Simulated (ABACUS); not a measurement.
ZrOs: equation of state with PBE

ZrOs:

```xyz
2
Lattice="3.2630 0.0000 0.0000 0.0000 3.2630 0.0000 0.0000 0.0000 3.2630" Properties=species:S:1:pos:R:3 pbc="T T T"
Os    0.0000    0.0000    0.0000
Zr    1.6315    1.6315    1.6315
```

```json
{
  "Program": "ABACUS 3.10.1",
  "Task": "equation of state",
  "Functional": "PBE",
  "Potentials or basis": "PseudoDojo NC SR 0.4.1 PBE standard",
  "Cutoff": "1007 eV",
  "Density cutoff": "4027 eV",
  "Basis": "plane waves",
  "k mesh": "8 × 8 × 8",
  "Occupations": "fermi-dirac, width 0.05 eV",
  "Spin": "no spin polarisation"
}
```

```yaml
Equilibrium_volume: 17.67 Å³/atom
Bulk_modulus: 208 GPa
Pressure_derivative_of_the_bulk_modulus: 3.6
```

Energy against volume, from the lowest point:
```csv
volume (Å³/atom),energy (meV/atom)
16.329,73.99
16.676,39.22
17.023,15.94
17.371,3.16
17.718,0.00
18.066,5.61
18.413,19.16
```

All runs of the series together: 85 s on 4 threads of Intel(R) Xeon(R) Platinum 8488C (Sapphire Rapids), with other jobs on the host.

The run has no spin-orbit coupling, so splittings on Os are missing. Zero-point motion and thermal expansion aren't in these numbers.
